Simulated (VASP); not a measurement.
# Si11C12 (a cell with a defect) in VASP: further runs

One crystal, Si11C12 (a cell with a defect), is run at these levels: PBEsol, LDA; tasks: relaxation of the atoms, single point.

Everything below comes from runs of VASP 6.6.1. Logs are shortened: lines on timing, memory, paths and dates and some standing lists are left out, and cuts for length are marked.

### 1 Starting point

The cell holds a defect, 23 atoms: a = 9.245 Å, b = 6.163 Å, c = 6.163 Å, α = 60.00°, β = 60.00°, γ = 60.00°.

### 2 Relaxation of the atoms, PBEsol, collinear spin, ferromagnetic start (atoms moved at random, drawn with an rms of 0.05 Å)

INCAR reads:

```
PREC = Accurate ; ENCUT = 450
EDIFF = 1E-5 ; ISMEAR = 0
SIGMA = 0.03 ; LREAL = Auto
LASPH = T ; NELM = 120
ALGO = Normal ; ISIF = 2
LWAVE = F ; LCHARG = F
ISPIN = 2 ; MAGMOM = 0 0 0 0 0 0 0 0 0 0 0 0.75 0.75 0.75 0 0 0 0 0 0.75 0 0 0
LORBIT = 11 ; NUPDOWN = 3
GGA = PS ; IBRION = 2
NSW = 60 ; EDIFFG = -0.03
NELECT = 93.0 ; ISYM = 0
KPAR = 4
```

KPOINTS reads:

```
Automatic mesh
0
Gamma
  2 3 3
```

POSCAR reads:

```
Si11C12
1.0
    0.0000000000      6.5370000000      6.5370000000
    4.3580000000      0.0000000000      4.3580000000
    4.3580000000      4.3580000000      0.0000000000
Si C
11 12
Direct
    0.0075300000     -0.0136740000      0.5002520000
   -0.0014370000      0.5069140000      0.0045750000
   -0.0020240000      0.4976000000      0.5039870000
    0.3301120000      0.0050660000      0.0011350000
    0.3387500000     -0.0051270000      0.4919240000
    0.3366120000      0.4987120000      0.0007720000
    0.3355310000      0.4966130000      0.5017990000
    0.6718930000      0.0054580000     -0.0008420000
    0.6677470000     -0.0010230000      0.5028510000
    0.6661360000      0.5002430000      0.0023800000
    0.6694630000      0.4910120000      0.5084270000
    0.0823670000      0.1216340000      0.1329910000
    0.0792140000      0.1262370000      0.6329700000
    0.0815490000      0.6219710000      0.1318840000
    0.0930540000      0.6327610000      0.6147550000
    0.4160960000      0.1149960000      0.1285650000
    0.4222840000      0.1296570000      0.6054740000
    0.4192470000      0.6279560000      0.1234880000
    0.4129370000      0.6282680000      0.6336280000
    0.7502860000      0.1221550000      0.1280290000
    0.7494680000      0.1184260000      0.6260330000
    0.7481990000      0.6285180000      0.1233720000
    0.7560480000      0.6168430000      0.6232990000
```

Potentials or basis: VASP PAW PBE potentials, release 64 (Si, C).

Launch:

```console
$ cat potpaw_PBE.64/Si/POTCAR potpaw_PBE.64/C/POTCAR > POTCAR
$ mpirun -np 4 vasp_std > vasp.out
```

OUTCAR:

```text
PREC = Accurate
   ENCUT = 450
   EDIFF = 1E-5
   ISMEAR = 0
   LREAL = Auto
   LASPH = T
   NELM = 120
   ISIF = 2
   ISPIN = 2
   LORBIT = 11
   NUPDOWN = 3
   GGA = PS
   IBRION = 2
   NSW = 60
   EDIFFG = -0.03
   NELECT = 93.0
   ISYM = 0

 ion  position               nearest neighbor table
   1  0.008  0.986  0.500-  15 1.78  12 1.85  13 1.92  21 1.95   7 3.03   4 3.03   2 3.03   3 3.05
                             5 3.06   8 3.09   9 3.10  11 3.12   3 3.12   2 3.13
   2  0.999  0.507  0.005-  14 1.85  22 1.89  12 1.94  15 1.96   1 3.03   8 3.05   3 3.05  11 3.07
                             4 3.08   6 3.09  10 3.10   7 3.11   3 3.12   1 3.13
   3  0.998  0.498  0.504-  23 1.83  13 1.87  14 1.87  15 1.96  11 3.04   1 3.05   2 3.05  10 3.07
                             9 3.07   7 3.11   6 3.12   2 3.12   1 3.12   5 3.12
   4  0.330  0.005  0.001-  16 1.84  12 1.87  18 1.90  17 1.99   1 3.03   5 3.03   7 3.05   6 3.07
                             2 3.08   6 3.09   9 3.10  10 3.11   7 3.11   5 3.13
   5  0.339  0.995  0.492-  16 1.83  19 1.85  17 1.88  13 1.96   4 3.03   7 3.06   8 3.06   1 3.06
                             6 3.07  11 3.08   9 3.09   6 3.10   7 3.11   3 3.12   4 3.13
   6  0.337  0.499  0.001-  19 1.85  18 1.89  14 1.93  16 1.93  11 3.06  10 3.06   5 3.07   8 3.07
                             4 3.07   7 3.08   7 3.09   2 3.09   4 3.09   5 3.10   3 3.12
   7  0.336  0.497  0.502-  15 1.83  17 1.85  18 1.90  19 1.91   1 3.03   4 3.05   5 3.06  10 3.07
                             9 3.07   6 3.08   6 3.09  11 3.09   2 3.11   5 3.11   4 3.11   3 3.11
   8  0.672  0.005  0.999-  20 1.83  21 1.88  22 1.90  16 1.93  11 3.01  10 3.03   2 3.05   5 3.06
                             9 3.07   6 3.07   1 3.09   9 3.10  10 3.13
   9  0.668  0.999  0.503-  21 1.84  17 1.86  20 1.89  23 1.92  11 3.06   8 3.07   7 3.07   3 3.07
                            10 3.08  10 3.09   5 3.09   1 3.10   4 3.10   8 3.10  11 3.11
  10  0.666  0.500  0.002-  18 1.86  22 1.87  20 1.90  23 1.91   8 3.03   6 3.06  11 3.06   7 3.07
                             3 3.07   9 3.08   9 3.09   2 3.10  11 3.11   4 3.11   8 3.13
  11  0.669  0.491  0.508-  23 1.87  21 1.88  19 1.94  22 1.94   8 3.01   3 3.04   6 3.06  10 3.06
                             9 3.06   2 3.07   5 3.08   7 3.09   9 3.11  10 3.11   1 3.12
  12  0.082  0.122  0.133-   1 1.85   4 1.87   2 1.94
  13  0.079  0.126  0.633-   3 1.87   1 1.92   5 1.96
  14  0.082  0.622  0.132-   2 1.85   3 1.87   6 1.93
  15  0.093  0.633  0.615-   1 1.78   7 1.83   3 1.96   2 1.96
  16  0.416  0.115  0.129-   5 1.83   4 1.84   6 1.93   8 1.93
  17  0.422  0.130  0.605-   7 1.85   9 1.86   5 1.88   4 1.99
  18  0.419  0.628  0.123-  10 1.86   6 1.89   4 1.90   7 1.90
  19  0.413  0.628  0.634-   5 1.85   6 1.85   7 1.91  11 1.94
  20  0.750  0.122  0.128-   8 1.83   9 1.89  10 1.90
  21  0.749  0.118  0.626-   9 1.84  11 1.88   8 1.88   1 1.95
  22  0.748  0.629  0.123-  10 1.87   2 1.89   8 1.90  11 1.94
  23  0.756  0.617  0.623-   3 1.83  11 1.87  10 1.91   9 1.92

IMPORTANT INFORMATION: All symmetrisations will be switched off!
NOSYMM: (Re-)initialisation of all symmetry stuff for point group C_1.

----------------------------------------------------------------------------------------

                                     Primitive cell

  volume of cell :     248.3036

  direct lattice vectors                    reciprocal lattice vectors
     0.000000000  6.537000000  6.537000000    -0.076487685  0.076487685  0.076487685
     4.358000000  0.000000000  4.358000000     0.114731528 -0.114731528  0.114731528
     4.358000000  4.358000000  0.000000000     0.114731528  0.114731528 -0.114731528

  length of vectors
     9.244714057  6.163142705  6.163142705     0.132480557  0.198720836  0.198720836

  position of ions in fractional coordinates (direct lattice)
     0.007530000  0.986326000  0.500252000
     0.998563000  0.506914000  0.004575000
     0.997976000  0.497600000  0.503987000
     0.330112000  0.005066000  0.001135000
     0.338750000  0.994873000  0.491924000
     0.336612000  0.498712000  0.000772000
[... 15 lines left out ...]
     0.748199000  0.628518000  0.123372000
     0.756048000  0.616843000  0.623299000

  ion indices of the primitive-cell ions
   primitive index   ion index
                 1           1
                 2           2
                 3           3
                 4           4
                 5           5
                 6           6
[... 15 lines left out ...]
                22          22
                23          23

----------------------------------------------------------------------------------------

 KPOINTS: Automatic mesh

Automatic generation of k-mesh.
 Grid dimensions read from file:
 generate k-points for:    2    3    3

 Generating k-lattice:

  Cartesian coordinates                     Fractional coordinates (reciprocal lattice)
    -0.038243843  0.038243843  0.038243843     0.500000000  0.000000000  0.000000000
     0.038243843 -0.038243843  0.038243843     0.000000000  0.333333333  0.000000000
     0.038243843  0.038243843 -0.038243843     0.000000000  0.000000000  0.333333333

  Length of vectors
     0.066240279  0.066240279  0.066240279

  Shift w.r.t. Gamma in fractional coordinates (k-lattice)
     0.000000000  0.000000000  0.000000000

[... 36 lines left out ...]
   ENCUT  =  450.0 eV  33.07 Ry    5.75 a.u.  15.99 10.66 10.66*2*pi/ulx,y,z
   NELM   =    120;   NELMIN=  2; NELMDL= -5     # of ELM steps
   EDIFF  = 0.1E-04   stopping-criterion for ELM
   LREAL  =      T    real-space projection
   EDIFFG = -.3E-01   stopping-criterion for IOM
   NSW    =     60    number of steps for IOM
   IBRION =      2    ionic relax: 0-MD 1-quasi-New 2-CG
   NFREE  =      1    steps in history (QN), initial steepest desc. (CG)
   ISIF   =      2    stress and relaxation
   ISYM   =      0    0-nonsym 1-usesym 2-fastsym
   POTIM  = 0.5000    time-step for ionic-motion
   TEBEG  =    0.0;   TEEND  =   0.0 temperature during run
   PSTRESS=    0.0 pullay stress
   NELECT =      93.0000    total number of electrons
   NUPDOWN=       3.0000    fix difference up-down
   EMIN   =  10.00;   EMAX   =-10.00  energy-range for DOS
   EFERMI =   0.00;   METHOD = LEGACY
   ISMEAR =     0;   SIGMA  =   0.03  broadening in eV -4-tet -1-fermi 0-gaus
   EFERMI_NEDOS =   21; number of points for ismear=-14 and -15
   IALGO  =     38    algorithm
   IMIX   =      4    mixing-type and parameters
     AMIX     =   0.40;   BMIX     =  1.00
     AMIX_MAG =   1.60;   BMIX_MAG =  1.00
  volume/ion in A,a.u.               =      10.80        72.85
  Fermi-wavevector in a.u.,A,eV,Ry     =   1.180071  2.230011 18.947035  1.392568
  Thomas-Fermi vector in A             =   2.316370
   LORBIT       =     11    0 simple, 1 ext, 2 COOP (PROOUT), +10 PAW based schemes
   GGA     = PS    functional components
   LHFCALC =     F    Hartree Fock is set to
   AEXX    =    0.0000 exact exchange contribution
   IVDW    =     0    specifies the selected vdW correction
   LEPSILON=     F    determine dielectric tensor
   LRPA    =     F    only Hartree local field effects (RPA)
 conjugate gradient relaxation of ions
 spin polarized calculation
 Gauss-broadening in eV      SIGMA  =   0.03
  energy-cutoff  :      450.00
  volume of cell :      248.30
 maximum number of plane-waves:      5443
 NGX is ok and might be reduce to    64
   NGX = 31   NGY = 21   NGZ = 21

--------------------------------------- Ionic step        1  -------------------------------------------

 number of electron      93.0000000 magnetization       3.0000000

 Free energy of the ion-electron system (eV)
  ---------------------------------------------------
  ext. energy  EPLUGINS =         0.00000000
  ---------------------------------------------------
  free energy    TOTEN  =      -168.09839660 eV

  energy without entropy =     -168.09839660  energy(sigma->0) =     -168.09839660

------------------------ aborting loop because EDIFF is reached ----------------------------------------

  FORCE on cell =-STRESS in cart. coord.  units (eV):
  Direction    XX          YY          ZZ          XY          YZ          ZX
  --------------------------------------------------------------------------------------
  -------------------------------------------------------------------------------------
  Total        9.0756996     10.4002890      9.4753822      0.3369241      0.1327070      1.7149216
  in kB       58.5609026     67.1078089     61.1398524      2.1740010      0.8562914     11.0655226
  external PRESSURE =      62.2695213 kB  Pullay stress =       0.0000000 kB
[... 152 lines left out ...]
  FREE ENERGIE OF THE ION-ELECTRON SYSTEM (eV)
  ---------------------------------------------------
  free  energy   TOTEN  =      -169.0703953738 eV

  energy  without entropy=     -169.0703953738  energy(sigma->0) =     -169.07039537

[... ionic steps 4 to 13 ...]

--------------------------------------- Ionic step       14  -------------------------------------------

 number of electron      93.0000004 magnetization       3.0000000

------------------------ aborting loop because EDIFF is reached ----------------------------------------
[... 109 lines left out ...]
--------------------------------------- Ionic step       16  -------------------------------------------

 number of electron      93.0000004 magnetization       3.0000000

 Free energy of the ion-electron system (eV)
  ---------------------------------------------------
  ext. energy  EPLUGINS =         0.00000000
  ---------------------------------------------------
  free energy    TOTEN  =      -169.30926376 eV

  energy without entropy =     -169.30926376  energy(sigma->0) =     -169.30926376

 E-fermi :   7.4142     XC(G=0): -11.2594

 val. band max:        8.3316449804   @ k =   0.0000   0.0000   0.0000
 cond. band min:       7.5241709044   @ k =   0.0000  -0.3333   0.3333
 fundamental gap:     -0.8074740759
 Fermi energy:         8.4861266948

 spin component 1

 k-point     1 :       0.0000    0.0000    0.0000
  band No.  band energies     occupation
      1      -8.1793      1.00000
      2      -6.2261      1.00000
      3      -5.9763      1.00000
      4      -4.6950      1.00000
      5      -4.6746      1.00000
      6      -4.5370      1.00000
[... 599 lines left out ...]
     57      12.8045      0.00000
     58      12.9661      0.00000
 Fermi energy:         7.4141596890

 spin component 2

 k-point     1 :       0.0000    0.0000    0.0000
  band No.  band energies     occupation
      1      -8.0692      1.00000
      2      -6.1318      1.00000
      3      -5.7699      1.00000
      4      -4.5971      1.00000
      5      -4.5935      1.00000
      6      -4.4300      1.00000
[... 599 lines left out ...]
     57      12.9402      0.00000
     58      13.1287      0.00000
 [bands above 58 left out]

------------------------ aborting loop because EDIFF is reached ----------------------------------------

  FORCE on cell =-STRESS in cart. coord.  units (eV):
  Direction    XX          YY          ZZ          XY          YZ          ZX
  --------------------------------------------------------------------------------------
  -------------------------------------------------------------------------------------
  Total       13.1389245     13.1112347     13.1205136     -0.1774743      0.1550101     -0.1786206
  in kB       84.7788397     84.6001713     84.6600434     -1.1451519      1.0002019     -1.1525483
  external PRESSURE =      84.6796848 kB  Pullay stress =       0.0000000 kB
[... 38 lines left out ...]
  FREE ENERGIE OF THE ION-ELECTRON SYSTEM (eV)
  ---------------------------------------------------
  free  energy   TOTEN  =      -169.3092637604 eV

  energy  without entropy=     -169.3092637577  energy(sigma->0) =     -169.30926376

 reached required accuracy - stopping structural energy minimisation

 total charge

# of ion       s       p       d       tot
------------------------------------------
    1        0.714   1.004   0.000   1.718
    2        0.714   1.004   0.000   1.718
    3        0.713   1.001   0.000   1.714
    4        0.716   0.997   0.000   1.713
    5        0.713   0.990   0.000   1.703
    6        0.713   0.990   0.000   1.703
[... 15 lines left out ...]
   22        0.837   1.714   0.000   2.551
   23        0.836   1.711   0.000   2.547
--------------------------------------------------
tot         18.006  31.048   0.000  49.054

 magnetization (x)

# of ion       s       p       d       tot
------------------------------------------
    1       -0.004  -0.006   0.000  -0.010
    2       -0.004  -0.006   0.000  -0.010
    3       -0.004  -0.008   0.000  -0.012
    4       -0.001   0.006   0.000   0.005
    5       -0.002  -0.003   0.000  -0.006
    6       -0.002  -0.004   0.000  -0.006
[... 15 lines left out ...]
   22        0.000   0.010   0.000   0.011
   23        0.000   0.006   0.000   0.007
--------------------------------------------------
tot          0.086   1.413   0.000   1.500
```

Wall time 14 min (4 MPI ranks of Intel Xeon Platinum 8488C (Sapphire Rapids), shared host); peak memory 0.57 GiB.

What came out:

- Free energy: -169.3093 eV
- Energy gained by relaxing: 52.6 meV/atom
- Ionic steps: 16
- Largest force after relaxing: 0.021 eV/Å
- Net moment: 3.00 μB per cell
- Site moments: Si -0.01, +0.01, -0.00; C +0.35, +0.01, +0.09, +0.03, +0.31 μB
- Valence electrons inside the program's atomic spheres: Si 1.72, 1.71, 1.70, 1.69; C 2.48, 2.47, 2.55, 2.53, 2.54, 2.49

Forces in eV/Å, atoms in the order of the input:
```
Si  -0.005 -0.004  0.004
Si  -0.004 -0.005 -0.002
Si  -0.011 -0.013 -0.001
Si  -0.003  0.005  0.004
Si   0.006  0.003 -0.003
Si  -0.002  0.007 -0.006
Si  -0.001  0.007  0.001
Si   0.015 -0.002 -0.003
Si   0.004 -0.002  0.006
Si   0.001  0.002 -0.005
Si   0.002  0.004  0.001
C   -0.008 -0.003 -0.012
C   -0.010 -0.003  0.005
C   -0.019 -0.007 -0.003
C   -0.007  0.001  0.013
C    0.016 -0.001  0.000
C    0.003  0.007  0.006
C   -0.008  0.010  0.004
C    0.005  0.002  0.001
C    0.003  0.004  0.008
C    0.016 -0.006 -0.013
C    0.003 -0.004 -0.003
C    0.001 -0.003 -0.001
```

Step by step:
```tsv
step	energy change (eV)	largest force (eV/Å)	pressure (GPa)
1	0.0000	2.8733	6.23
2	-0.6879	2.1512	7.46
3	-0.9720	0.9473	6.41
4	-1.1251	0.6025	7.25
5	-1.1305	0.7689	7.46
6	-1.1892	0.3116	8.19
7	-1.1893	0.3102	8.17
8	-1.2031	0.1775	8.37
9	-1.2032	0.1926	8.39
10	-1.2083	0.0980	8.43
11	-1.2083	0.1142	8.43
12	-1.2101	0.0421	8.46
13	-1.2101	0.0438	8.47
14	-1.2106	0.0334	8.47
15	-1.2106	0.0337	8.47
16	-1.2109	0.0208	8.47
```

Final structure:
```xyz
23
Lattice="0.0000 6.5370 6.5370 4.3580 0.0000 4.3580 4.3580 4.3580 0.0000" Properties=species:S:1:pos:R:3 pbc="T T T"
Si    6.5296    2.1923    4.3613
Si    2.1735    0.0145    2.1824
Si    4.3582    2.1965    2.1837
Si    0.0127    2.1763    2.1684
Si    6.5406    4.3655    6.5378
Si    2.1842    2.1880    4.3576
Si    4.3598    4.3658    4.3569
Si    8.6971    8.7494    8.7408
Si    6.5319    6.5543    8.7250
Si    2.1751    4.3768    6.5447
Si    4.3518    6.5539    6.5443
C     1.1685    1.1716    1.1622
C     3.1860    3.2031    1.1695
C     3.1880    1.1816    3.1925
C     5.4495    3.2801    3.2685
C     1.0631    3.2971    3.2893
C     3.2757    5.4624    3.2654
C     3.2773    3.2740    5.4540
C     5.4411    5.4637    5.4547
C     1.1899    5.3640    5.3546
C     3.2617    7.6407    5.4529
C     3.2632    5.4621    7.6315
C     5.4511    7.6401    7.6297
```

Caveat: the k mesh is coarse (spacing up to 0.42 Å⁻¹), so the values aren't converged; the cell is charged against a uniform background, so pressure and absolute levels hang on convention; the cutoff is under 1.25 times the usual one of these potentials, so pressure, stress and relaxed cells hold a basis-set (Pulay) error; the PAW data sets were made with another functional, which shifts forces and pressure a little; the total moment is fixed, so each spin has its own Fermi level.

(Continued in part 2 of 2.)
